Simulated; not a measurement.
**Mo2N: do energies and stresses tell the same story?**

All numbers below come from DFT PBE, scalar-relativistic, plane waves, PAW.

Plane waves to 420 eV, a k mesh through Γ of 12×12×12 on the computed 6-atom cell and Gaussian smearing (0.10 eV); no spin polarisation.

Relaxed cell: I4_1/amd, a = 4.253 Å, b = 4.253 Å, c = 8.029 Å, α = 90.00°, β = 90.00°, γ = 90.00°, 6 atoms in the primitive cell. Whether it is the stable form of this composition wasn't checked.

Energies at zero smearing and pressures from the stress tensor, at volumes with shape and atoms relaxed:
```tsv
V (Å³/atom)	E − E(first) (meV/atom)	P (GPa)
10.653	0.00	49.83
11.016	-94.55	34.12
11.379	-156.29	20.82
11.742	-190.25	9.55
12.106	-200.70	0.00
12.469	-191.27	-8.04
12.832	-165.15	-14.77
13.316	-109.16	-21.93
```

Q: Check P = −dE/dV between neighbouring volumes, and get the bulk modulus from the pressures alone.

A: With 1 eV/Å³ = 160.2 GPa:
```tsv
middle V (Å³/atom)	−ΔE/ΔV (GPa)	mean P (GPa)
10.834	41.712	41.975
11.198	27.237	27.470
11.561	14.983	15.181
11.924	4.611	4.774
12.287	-4.160	-4.019
12.650	-11.523	-11.406
13.074	-18.525	-18.350
```

The two differ by 0.26 GPa at most. The mean of two end pressures misses the average over a step by about ΔV² P″/12, up to 0.22 GPa here; with that taken off 0.05 GPa remains. The stress is the derivative of the free energy, not of the energy at zero smearing, and with free energies 0.01 GPa remains. Around V = 12.106 Å³/atom, the two neighbours give B = −V ΔP/ΔV = 12.106 × 17.59 / 0.726 = 293.1 GPa, against B0 = 289.9 GPa from the Birch–Murnaghan fit of the energies.

A ferromagnetic start lost its moments in a first run, so spin was left out; other magnetic orders weren't tried.

Wall times with 6 atoms in the input, where recorded: PBE fixed-volume relaxation (7 runs), 1.9 to 2.3 min each; PBE single point, 3.6 min; PBE cell relaxation, 4.3 min. They ran on one thread of Arm Neoverse V1. Launch command: `dft run input.yaml --threads 1 --pin off --max-ram 2560MiB --backend cpu --events-out ev --progress --plain --runs-dir out`. This isn't a like-for-like benchmark. The hosts were shared with other jobs. The program was a development build.
